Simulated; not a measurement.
Relaxed bulk CaCl2:

Space group Pnnm (No. 58). a = 6.195 Å, b = 6.422 Å, c = 4.124 Å, α = 90.00°, β = 90.00°, γ = 90.00°
```tsv
atom	site	symmetry	x	y	z
Ca	2a	..2/m	0.0000	0.0000	0.0000
Cl	4g	..m	0.2725	0.3334	0.0000
```

Miller indices refer to the conventional cell of Pnnm (No. 58), a = 6.195 Å, b = 6.422 Å, c = 4.124 Å, α = 90.00°, β = 90.00°, γ = 90.00°. The bulk's gap is 5.36 eV.

Consider the (100) slab of 12 planes, 12.1 Å thick with 15 Å of vacuum as cut; outer planes Cl (top) and Cl (bottom), all atoms relaxed.

The calculation used DFT PBEsol, scalar-relativistic, plane waves, PAW. Settings: cutoff 420 eV, Γ-centred mesh 7×4×1 on the computed 12-atom cell, Gaussian smearing of 0.05 eV; no spin polarisation. A dipole correction removes the field between periodic images along c.

(1) Give the surface energy (mean of both faces).

(2) Estimate the gap of the slab on the mesh.

(3) The top two planes lie 1.409 Å apart in the bulk. How does relaxation change this?

An odd mesh misses points on the zone edge, so a gap read on it can be too wide.

Results:

(1) 0.28 J/m².

(2) 5.31 eV.

(3) The spacing becomes 1.455 Å (+3.2 %).

Wall times, where recorded: PBEsol single point (2 runs, 6 to 12 atoms), 43 to 64 s each; PBEsol cell relaxation (6 atoms), 62 s; PBEsol relaxation (12 atoms), 4.2 min. They ran on one thread (processor not recorded). This isn't a like-for-like benchmark. The program was a development build.
